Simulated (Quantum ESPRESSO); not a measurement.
Runs of Quantum ESPRESSO 7.5 on Ge2Mo. The structure is tetragonal, space group I4/mmm (No. 139). The conventional cell has a = 3.320 Å, b = 3.320 Å, c = 8.186 Å, α = 90.00°, β = 90.00°, γ = 90.00°. Mo (site symmetry 4/mmm) is surrounded by 10 Ge at 2.70 to 2.77 Å. Around Ge (site symmetry 4mm) lie 5 Ge at 2.65 to 2.76 Å and 5 Mo at 2.70 to 2.77 Å. The cell comes from a database or a generator and needn't be the stable form of this composition.

```csv
level,ASE optimiser,dispersion computed by,rVV10 parameter b,gap on the mesh (eV),pressure (GPa),relaxed volume (Å³/atom),largest force (eV/Å)
PBEsol+D4,LBFGS,dftd4 4.3.1 through ASE,-,none,0.0,14.56,0.01
PBEsol+D3(BJ),FIRE,-,-,none,0.0,14.42,0.02
PBEsol,BFGS,-,-,none,-0.1,14.80,0.01
PBEsol+rVV10,LBFGS,-,6.3,none,0.0,(a),0.01
PBEsol+D3,LBFGS,-,-,none,0.0,(b),0.01
```

Alike in all rows: task relaxation of cell and atoms; potentials or basis GBRV 1.5 PBEsol; no spin polarisation; cell relaxed; k mesh 6 × 6 × 6; cutoff (eV) 612; smearing fermi-dirac 0.05 eV; the mesh is coarse, so values aren't converged.

Estimate the missing entries.

(a) 14.53; (b) 14.55.

Caveats: all runs use coarse meshes; pairwise dispersion overbinds metals, which lowers pressure and volume (some runs); rVV10's parameter b was fitted to another functional (some runs).

A k mesh can miss the band edges, and the runs leave out spin-orbit coupling on Ge, Mo.

A gap of «none» marks a metal or a gap under the smearing width.

Not every run made on this cell is shown here.

Cost: 5 timed runs behind this (inputs of 3 atoms) took 3.3 to 13 min of wall time each (median 4.1 min), on 2 MPI ranks of Arm Neoverse V2. Of these: PBEsol cell relaxation, 3.3 min; PBEsol+D3 cell relaxation, 3.4 min; PBEsol+D4 cell relaxation, 4.1 min; PBEsol+D3(BJ) cell relaxation, 13 min. This isn't a like-for-like benchmark. The hosts were shared with other jobs, which can slow a run.
